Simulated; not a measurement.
The system is EuMn2P2.

```xyz
5
Lattice="4.1430 0.0000 0.0000 -2.0715 3.5879 0.0000 0.0000 0.0000 7.0340" Properties=species:S:1:pos:R:3 pbc="T T T"
Eu    0.0000    0.0000    0.0000
Mn    2.0715    1.1960    2.6729
Mn    0.0000    2.3920    4.3611
P     2.0715    1.1960    5.2052
P     0.0000    2.3920    1.8288
```

Below is the output of the program for this cell. Logs are shortened: lines on timing, memory, paths and dates and some standing lists are left out, and cuts for length are marked.

```text
Warning: RAYON_NUM_THREADS=2 ignored (pool sized by the plan → 2); use --threads N
Engine: dft, aarch64-unknown-linux-gnu
Pseudopotentials: kind: paw
Pseudopotential: Eu, paw, valence charge 17, recommended cutoff 420 eV (normal), Eu.paw
Pseudopotential: Mn, paw, valence charge 15, recommended cutoff 420 eV (normal), Mn.paw
Pseudopotential: P, paw, valence charge 5, recommended cutoff 420 eV (normal), P.paw
Functional definition: PBE
  parameter kappa = 0.804
  parameter beta = 0.06672455060314922
  exchange = pbe_x(kappa = kappa, mu = beta*pi^2/3)
  correlation = pbe_c(beta = beta)
Crystal: 5 atoms, lattice volume = 104.559 Å³
Basis set: ecut = 420 eV, 2027 PW (Γ), exchange–correlation on 60×60×96 points (8 copies of the dense FFT grid, shifted against one another)
Bands: 44, of which v1, the nominal top of the filled ones, is band 29 counted from 1 (28 counted from 0)
Symmetry: 12 space group operations
Space group: P-3m1 (ITA 164), of the structure as read, at distance tolerance 4.7e-5 Å
Magnetic group: BNS 164.85 (UNI 1315), of the structure as read, at distance tolerance 4.7e-5 Å
k-points: 35 of 256
Non-local potential: Eu, projectors of the file, l = 0: 3, l = 1: 2, l = 2: 2, l = 3: 3
Non-local potential: Mn, projectors of the file, l = 0: 3, l = 1: 2, l = 2: 3, l = 3: 1
Non-local potential: P, projectors of the file, l = 0: 2, l = 1: 2, l = 2: 2
[... 234 lines left out ...]
  E_closure    = 0.000000  (closes the sum)
  Σ components = -18079.373712   (vs F -18079.373712, Δ=0.00e0)
--- Forces (eV/Å), atoms counted from 1 ---
  atom   1  Eu    -0.00000000    -0.00000000     0.00000000
  atom   2  Mn    -0.00000000     0.00000000     0.00002213
  atom   3  Mn     0.00000000    -0.00000000    -0.00002213
  atom   4  P      0.00000000    -0.00000000     0.00002233
  atom   5  P      0.00000000     0.00000000    -0.00002233
  max |Σ_I F_I| component: 2.31e-18 eV/Å
--- Stress (GPa, compression-positive) ---
       -0.027641      -0.000000       0.000000
       -0.000000      -0.027641      -0.000000
        0.000000      -0.000000      -0.018991
  P = ⅓ Tr σ = -0.0248 GPa (-0.248 kbar)
--- Band table (eV; the first three rows and the last of 70) ---
  k-point 0 ↑: bands = ["-67.1372", "-67.1104", "-35.9927", "-35.9927", "-35.9236", "-35.9236", "-35.7827", "-35.7145", "-28.1024", "-6.9913", "-6.6332", "-6.6332", "0.9097", "2.4611", "7.6176", "8.8990", "8.8990", "9.0749", "9.2059", "9.2059", "10.9517", "10.9517", "11.6841", "12.0672", "12.0672", "12.3080", "12.4648", "12.4648", "12.5168", "12.6520", "12.7289", "12.7289", "13.8366", "13.8366", "13.9965", "15.4310", "15.7648", "15.7648", "16.0463", "16.0463", "16.6380", "17.1335", "17.1335", "17.7828"]
  k-point 1 ↑: bands = ["-67.1372", "-67.1104", "-35.9927", "-35.9927", "-35.9236", "-35.9236", "-35.7827", "-35.7145", "-28.1024", "-6.9939", "-6.6332", "-6.6332", "1.0796", "2.2152", "7.7363", "8.8421", "8.8421", "9.1422", "9.2687", "9.2687", "10.9967", "10.9967", "11.6560", "12.0574", "12.0574", "12.3678", "12.4841", "12.4841", "12.5285", "12.6520", "12.6672", "12.6672", "13.3373", "13.8261", "13.8261", "15.3559", "15.3559", "16.0107", "16.1895", "16.1895", "17.1572", "17.5837", "17.7251", "17.7251"]
  k-point 2 ↑: bands = ["-67.1372", "-67.1104", "-35.9927", "-35.9927", "-35.9236", "-35.9236", "-35.7827", "-35.7145", "-28.1024", "-6.9966", "-6.6332", "-6.6332", "1.3765", "1.8465", "7.8489", "8.7984", "8.7984", "9.2175", "9.3186", "9.3186", "11.0434", "11.0434", "11.6471", "12.0452", "12.0452", "12.4677", "12.5064", "12.5064", "12.6101", "12.6101", "12.6102", "12.6520", "12.7456", "13.8059", "13.8059", "15.1228", "15.1228", "16.2222", "16.2222", "16.4158", "17.2638", "18.0238", "18.5500", "18.5500"]
  k-point 34 ↓: bands = ["-64.9311", "-64.9271", "-33.8177", "-33.8142", "-33.7738", "-33.6959", "-33.6873", "-33.6713", "-25.1020", "-4.9390", "-4.7552", "-4.6740", "2.4695", "2.7476", "8.2930", "8.5301", "9.2288", "9.4615", "9.9218", "10.0202", "11.7954", "12.2057", "12.5823", "12.6181", "13.3437", "13.8816", "13.9765", "14.4703", "14.6786", "15.5198", "16.2478", "16.6066", "16.8588", "17.1420", "17.1693", "17.1770", "17.2948", "17.6120", "17.9868", "19.1063", "19.4411", "20.3668", "20.6557", "20.9131"]
--- Relaxed structure (8 steps of the walk, 8 accepted, 1 SCFs on fresh bases) ---
  F+E_penalty+E_count = -18079.37371164 eV   max|allowed force component| = 2.233e-5 eV/Å   (the final SCF, on the basis selected at the relaxed cell)
  cell:  # Å, volume = 85.7169 Å³
    - [3.8066834889680368, 2.9357329937309628e-33, -1.6885368921694513e-17]
    - [-1.9033417444840184, 3.2966846056130996, 8.442684460847269e-18]
    - [-2.866803885948598e-17, 1.3413272625191e-32, 6.830343142883805]
  atoms:
    - { symbol: Eu, position: [-9.710575862997345e-35, 3.4443271876594293e-35, -7.418412301374843e-68] }
    - { symbol: Mn, position: [0.6666666666666666, 0.3333333333333333, 0.38504564112682] }
    - { symbol: Mn, position: [0.3333333333333333, 0.6666666666666666, 0.6149543588731801] }
    - { symbol: P, position: [0.6666666666666666, 0.3333333333333333, 0.7176416762770368] }
    - { symbol: P, position: [0.3333333333333333, 0.6666666666666666, 0.28235832372296316] }
```

Task: Write the input and the command behind it.

Result: Relaxation of cell and atoms with PBE, collinear spin, ferromagnetic start. The files as run (others can give the same):

input.yaml
```yaml
crystal:
  lattice:
    - [4.143, 0.0, 0.0]
    - [-2.0715, 3.5879432479, 0.0]
    - [0.0, 0.0, 7.034]
  atoms:
    - { symbol: Eu, position: [0.0, 0.0, 0.0], spin: 7.0 }
    - { symbol: Mn, position: [0.6666666667, 0.3333333333, 0.38], spin: 4.0 }
    - { symbol: Mn, position: [0.3333333333, 0.6666666667, 0.62], spin: 4.0 }
    - { symbol: P, position: [0.6666666667, 0.3333333333, 0.74] }
    - { symbol: P, position: [0.3333333333, 0.6666666667, 0.26] }
hamiltonian:
  xc: pbe
  pseudopotentials: { kind: paw }
magnetization:
  spin_polarized: true
kpoints:
  mp_grid: { grid: [8, 8, 4] }
scf:
  occupations: { method: fermi_dirac, width: 0.05 }
output:
  forces: true
  stress: true
  eigenvalues: true
relax:
  f_tol: 0.01
  max_steps: 40
  cell: { stress_tol: 0.05 }
```

Potentials or basis: built-in PAW.
Run with:
```bash
$ dft run input.yaml --threads 2 --pin off --max-ram 5632MiB --backend cpu --events-out ev --progress --plain --runs-dir out
```

Caveat: the electronic state changed during the relaxation; the volume moved by over 15 %; the plane-wave basis is chosen anew once the cell has moved, so the energies of steps on either side of that aren't comparable; spin-orbit coupling is left out, which moves the levels of the heavy elements; without U or exact exchange the f levels are misplaced, which can shift volumes; only a ferromagnetic start was run, and an antiferromagnetic order may lie lower in energy.

The PBE cell relaxation behind this (5 atoms in its input) took 2.6 min of wall time on 2 threads of Arm Neoverse V1, with a peak memory of 0.68 GiB. The host was shared with other jobs. The program was a development build.
